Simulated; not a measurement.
# TiPt: equation of state

Aim: scale the cell of TiPt up and down at fixed shape and fractional positions, and get the equilibrium volume and bulk modulus with LAPW, PAW and all-electron datasets made for the crystal.

Method: DFT PBE, scalar-relativistic.

## (1) The structure to begin with

The structure is cubic, space group Pm-3m (No. 221). The conventional cell has a = 3.192 Å, b = 3.192 Å, c = 3.192 Å, α = 90.00°, β = 90.00°, γ = 90.00°. Around Ti (site symmetry m-3m) lie 8 Pt at 2.76 Å. Around Pt (site symmetry m-3m) lie 8 Ti at 2.76 Å.

As a file:

```
Ti Pt
1.0
     3.19200    0.00000    0.00000
     0.00000    3.19200    0.00000
     0.00000    0.00000    3.19200
Ti Pt
1 1
Direct
  0.50000 0.50000 0.50000
  0.00000 0.00000 0.00000
```

The structure is an experimental refinement, used without relaxation.

Atoms are numbered in the order of the input: Ti1, Pt2.

## (2) Volume × 0.96, LAPW

input.yaml

```yaml
crystal:
  lattice:
    - [3.1488595765, 0.0, 0.0]
    - [0.0, 3.1488595765, 0.0]
    - [0.0, 0.0, 3.1488595765]
  atoms:
    - { symbol: Ti, position: [0.5, 0.5, 0.5] }
    - { symbol: Pt, position: [0.0, 0.0, 0.0] }
kpoints:
  mp_grid: { grid: [10, 10, 10] }
scf:
  occupations: { method: fermi_dirac, width: 0.05 }
hamiltonian:
  xc: pbe
  pseudopotentials: { kind: all_electron, lapw: { basis_error: 0.001 } }
output:
  forces: true
  stress: true
  eigenvalues: true
```

The log of the run, cut to the lines that bear on the results:

```text
LAPW: plane waves up to 8.299 Å⁻¹, error target 1.0e-3 eV per atom; small_component_spin mean_spin; Ti in spheres of 1.323 Å, 12 of its electrons in bands, Dirac shells []; Pt in spheres of 1.404 Å, 42 of its electrons in bands, Dirac shells []
[...]
Pseudopotentials: kind: all_electron
Pseudopotential: Ti, LAPW, valence charge 12, Koelling and Harmon's equation, gaussian nucleus
Pseudopotential: Pt, LAPW, valence charge 42, Koelling and Harmon's equation, gaussian nucleus
Functional definition: PBE
[...]
Crystal: 2 atoms, lattice volume = 31.222 Å³
Basis set: ecut = 262.3861218523104 eV, 305 PW (Γ), exchange–correlation at level 2
Bands: 33, of which v1, the nominal top of the filled ones, is band 27 counted from 1 (26 counted from 0)
Symmetry: 48 space group operations
Space group: Pm-3m (ITA 221), of the structure as read, at distance tolerance 3.1e-5 Å
k-points: 56 of 1000
[...]
SCF iter   1: F=—  HF=-524193.202494 eV  |F-HF|=—  |Δ(HF+E_count)|=         —  Δρ=5.07e-2  dr2=1.02e0  ethr=1.89e-3  ⟨swp⟩=2.0  Hψ=11935  notcnv=0
[...]
the basis was enlarged: its passes take 66.7 KiB over the memory plan, 1 of 1 planned eigensolver slots
[...]
SCF iter  10: F=-524192.217301 eV  HF=-524192.217301 eV  |F-HF|=2.91e-9  |Δ(HF+E_count)|=   2.60e-6  Δρ=1.47e-5  dr2=6.05e-8  ethr=1.99e-8  ⟨swp⟩=2.0  Hψ=5485  notcnv=0
[...]
SCF converged after 10 iterations
Free energy (F): -524192.217301 eV
[...]
E sigma→0 (E₀):  -524192.206963 eV
Entropy (-TS):   -0.020676 eV (-10.338 meV/atom)
Fermi energy:    22.168525 eV
[...]
--- Forces (eV/Å), atoms counted from 1 ---
  atom   1  Ti    -0.00000000    -0.00000000    -0.00000000
  atom   2  Pt    -0.00000000     0.00000000    -0.00000000
[...]
--- Stress (GPa, compression-positive) ---
        5.872432       0.000000       0.000000
        0.000000       5.872432      -0.000000
        0.000000      -0.000000       5.872432
  P = ⅓ Tr σ = 5.8724 GPa (58.724 kbar)
--- Band table (eV; the first three rows and the last of 56) ---
[...]
```

Run time: 23 s. Hardware: 1 thread, shared host.

In short: pressure 5.87 GPa; no gap.

## (3) Volume × 0.96, PAW

Changes to input.yaml since step 2:

```diff
@@ -14,3 +14,3 @@
   xc: pbe
-  pseudopotentials: { kind: all_electron, lapw: { basis_error: 0.001 } }
+  pseudopotentials: { kind: paw }
 output:
@@ -19 +19,2 @@
   eigenvalues: true
+  efg: { contact_densities: true }
```

The log of the run, cut to the lines that bear on the results:

```text
Pt: output.efg is read without spin–orbit coupling, which moves field gradients at and beside such atoms by some per cent and up to a factor of two; PAW files take it under magnetization.noncollinear and magnetization.spin_orbit
[...]
Pseudopotentials: kind: paw
Pseudopotential: Ti, paw, valence charge 12, recommended cutoff 420 eV (normal)
Pseudopotential: Pt, paw, valence charge 18, recommended cutoff 420 eV (normal)
[... 1 set-up line as earlier in the session ...]
[...]
Crystal: 2 atoms, lattice volume = 31.222 Å³
Basis set: ecut = 420 eV, 619 PW (Γ), exchange–correlation on 48×48×48 points (8 copies of the dense FFT grid, shifted against one another)
Bands: 19, of which v1, the nominal top of the filled ones, is band 15 counted from 1 (14 counted from 0)
[... 2 set-up lines as earlier in the session ...]
k-points: 56 of 1000
[...]
  atom   1  Ti     0.00000000    -0.00000000    -0.00000000
  atom   2  Pt    -0.00000000     0.00000000    -0.00000000
[...]
--- Stress (GPa, compression-positive) ---
        5.897086      -0.000000       0.000000
       -0.000000       5.897086       0.000000
        0.000000       0.000000       5.897086
  P = ⅓ Tr σ = 5.8971 GPa (58.971 kbar)
--- PAW observables at the nuclei: V_zz in 10²¹ V/m², potentials from the cell's mean, atoms counted from 1 ---
  atom   1  Ti V_zz =    -0.000000   η = 0.0000   by run symmetry: forbidden
            electrostatic potential = -2538.821951 V   contact ρ = 56788.177036 e/Å³
  atom   2  Pt V_zz =    +0.000000   η = 0.0000   by run symmetry: forbidden
            electrostatic potential = -16122.147876 V   contact ρ = 12084737.653457 e/Å³
--- Band table (eV; the first three rows and the last of 56) ---
  k-point 0: bands = ["-79.5803", "-38.2688", "-33.7799", "-33.7799", "-33.7799", "-14.4295", "-14.4295", "-14.4295", "10.4327", "13.4421", "13.4421", "16.2174", "16.2174", "16.2174", "19.9594", "19.9594", "21.6164", "21.6164", "21.6164"]
[...]
```

Wall time 4.3 s (1 thread, shared host).

This run gives: pressure 5.90 GPa; no gap.

## (4) Volume × 0.96, crystal datasets

Changes to input.yaml since step 3:

```diff
@@ -14,3 +14,3 @@
   xc: pbe
-  pseudopotentials: { kind: paw }
+  pseudopotentials: { kind: all_electron, datasets: crystal }
 output:
```

The log of the run, cut to the lines that bear on the results:

```text
[...]
band count auto-derived: 13 (N_el = 14.0; filled up to band 7; 11 by the electrons, moments and atoms)
Pt: output.efg is read without spin–orbit coupling, which moves field gradients at and beside such atoms by some per cent and up to a factor of two; PAW files take it under magnetization.noncollinear and magnetization.spin_orbit
[...]
[... 1 set-up line as earlier in the session ...]
Pseudopotential: Ti, paw, valence charge 12, recommended cutoff 300 eV (normal), Koelling and Harmon's equation, gaussian nucleus
Pseudopotential: Pt, paw, valence charge 18, recommended cutoff 300 eV (normal), Koelling and Harmon's equation, gaussian nucleus
[... 1 set-up line as earlier in the session ...]
[...]
Crystal: 2 atoms, lattice volume = 31.222 Å³
Basis set: ecut = 300 eV, 365 PW (Γ), exchange–correlation on 36×36×36 points (8 copies of the dense FFT grid, shifted against one another)
[...]
  atom   1  Ti     0.00000000     0.00000000     0.00000000
  atom   2  Pt    -0.00000000    -0.00000000     0.00000000
[...]
--- Stress (GPa, compression-positive) ---
        5.877755       0.000000       0.000000
        0.000000       5.877755       0.000000
        0.000000       0.000000       5.877755
  P = ⅓ Tr σ = 5.8778 GPa (58.778 kbar)
  It holds what live shells' own plane waves past their cutoff add
--- PAW observables at the nuclei: V_zz in 10²¹ V/m², potentials from the cell's mean, atoms counted from 1 ---
  atom   1  Ti V_zz =    -0.000000   η = 0.0000   by run symmetry: forbidden
            electrostatic potential = -2538.705264 V   contact ρ = 56835.603561 e/Å³
  atom   2  Pt V_zz =    +0.000000   η = 0.0000   by run symmetry: forbidden
            electrostatic potential = -16122.211725 V   contact ρ = 12077806.640560 e/Å³
--- Band table (eV; the first three rows and the last of 56) ---
  k-point 0: bands = ["13.3150", "16.3248", "16.3248", "19.1019", "19.1019", "19.1019", "22.8431", "22.8431", "24.4995", "24.4995", "24.4995"]
[...]
```

It took 8.3 s on 1 thread, shared host.

This run gives: pressure 5.88 GPa; no gap.

## (5) Volume × 0.98, LAPW

input.yaml

```yaml
crystal:
  lattice:
    - [3.1705765357, 0.0, 0.0]
    - [0.0, 3.1705765357, 0.0]
    - [0.0, 0.0, 3.1705765357]
  atoms:
    - { symbol: Ti, position: [0.5, 0.5, 0.5] }
    - { symbol: Pt, position: [0.0, 0.0, 0.0] }
kpoints:
  mp_grid: { grid: [10, 10, 10] }
scf:
  occupations: { method: fermi_dirac, width: 0.05 }
hamiltonian:
  xc: pbe
  pseudopotentials: { kind: all_electron, lapw: { basis_error: 0.001 } }
output:
  forces: true
  stress: true
  eigenvalues: true
```

The log of the run, cut to the lines that bear on the results:

```text
LAPW: plane waves up to 8.236 Å⁻¹, error target 1.0e-3 eV per atom; small_component_spin mean_spin; Ti in spheres of 1.333 Å, 12 of its electrons in bands, Dirac shells []; Pt in spheres of 1.413 Å, 42 of its electrons in bands, Dirac shells []
[...]
[... 4 set-up lines as earlier in the session ...]
[...]
Crystal: 2 atoms, lattice volume = 31.872 Å³
Basis set: ecut = 258.4169128488896 eV, 305 PW (Γ), exchange–correlation at level 2
Bands: 33, of which v1, the nominal top of the filled ones, is band 27 counted from 1 (26 counted from 0)
[... 1 set-up line as earlier in the session ...]
Space group: Pm-3m (ITA 221), of the structure as read, at distance tolerance 3.2e-5 Å
k-points: 56 of 1000
[...]
SCF iter   1: F=—  HF=-524193.195692 eV  |F-HF|=—  |Δ(HF+E_count)|=         —  Δρ=4.80e-2  dr2=9.18e-1  ethr=1.70e-3  ⟨swp⟩=2.0  Hψ=11935  notcnv=0
[...]
the basis was enlarged: its passes take 66.7 KiB over the memory plan, 1 of 1 planned eigensolver slots
[...]
SCF iter  11: F=-524192.232612 eV  HF=-524192.232612 eV  |F-HF|=1.64e-8  |Δ(HF+E_count)|=   7.64e-8  Δρ=3.41e-6  dr2=2.79e-9  ethr=1.06e-9  ⟨swp⟩=2.0  Hψ=5488  notcnv=0
[...]
SCF converged after 11 iterations
Free energy (F): -524192.232612 eV
[...]
E sigma→0 (E₀):  -524192.222241 eV
Entropy (-TS):   -0.020741 eV (-10.371 meV/atom)
Fermi energy:    21.627147 eV
[...]
--- Forces (eV/Å), atoms counted from 1 ---
  atom   1  Ti    -0.00000000     0.00000000    -0.00000000
  atom   2  Pt    -0.00000000     0.00000000     0.00000000
[...]
--- Stress (GPa, compression-positive) ---
        1.740848       0.000000       0.000000
        0.000000       1.740848       0.000000
        0.000000       0.000000       1.740848
  P = ⅓ Tr σ = 1.7408 GPa (17.408 kbar)
--- Band table (eV; the first three rows and the last of 56) ---
[...]
```

Run time: 25 s. Hardware: 1 thread, shared host.

Result: pressure 1.74 GPa; no gap.

## (6) Volume × 0.98, PAW

Changes to input.yaml since step 5:

```diff
@@ -14,3 +14,3 @@
   xc: pbe
-  pseudopotentials: { kind: all_electron, lapw: { basis_error: 0.001 } }
+  pseudopotentials: { kind: paw }
 output:
@@ -19 +19,2 @@
   eigenvalues: true
+  efg: { contact_densities: true }
```

The log of the run, cut to the lines that bear on the results:

```text
Pt: output.efg is read without spin–orbit coupling, which moves field gradients at and beside such atoms by some per cent and up to a factor of two; PAW files take it under magnetization.noncollinear and magnetization.spin_orbit
[...]
[... 4 set-up lines as earlier in the session ...]
[...]
Crystal: 2 atoms, lattice volume = 31.872 Å³
Basis set: ecut = 420 eV, 619 PW (Γ), exchange–correlation on 48×48×48 points (8 copies of the dense FFT grid, shifted against one another)
Bands: 19, of which v1, the nominal top of the filled ones, is band 15 counted from 1 (14 counted from 0)
[... 2 set-up lines as earlier in the session ...]
k-points: 56 of 1000
[...]
  atom   1  Ti     0.00000000    -0.00000000     0.00000000
  atom   2  Pt    -0.00000000     0.00000000     0.00000000
[...]
--- Stress (GPa, compression-positive) ---
        1.761180      -0.000000       0.000000
        0.000000       1.761180       0.000000
        0.000000       0.000000       1.761180
  P = ⅓ Tr σ = 1.7612 GPa (17.612 kbar)
--- PAW observables at the nuclei: V_zz in 10²¹ V/m², potentials from the cell's mean, atoms counted from 1 ---
  atom   1  Ti V_zz =    +0.000000   η = 0.0000   by run symmetry: forbidden
            electrostatic potential = -2538.199484 V   contact ρ = 56787.946645 e/Å³
  atom   2  Pt V_zz =    -0.000000   η = 0.0000   by run symmetry: forbidden
            electrostatic potential = -16121.643339 V   contact ρ = 12084726.291015 e/Å³
--- Band table (eV; the first three rows and the last of 56) ---
  k-point 0: bands = ["-79.9977", "-38.7906", "-34.1949", "-34.1949", "-34.1949", "-14.9508", "-14.9508", "-14.9508", "10.0872", "13.1224", "13.1224", "15.8051", "15.8051", "15.8051", "19.4574", "19.4574", "21.0608", "21.0608", "21.0608"]
[...]
```

Run time: 4.6 s. Hardware: 1 thread, shared host.

In short: pressure 1.76 GPa; no gap.

(Part 1 of 2 ends here.)
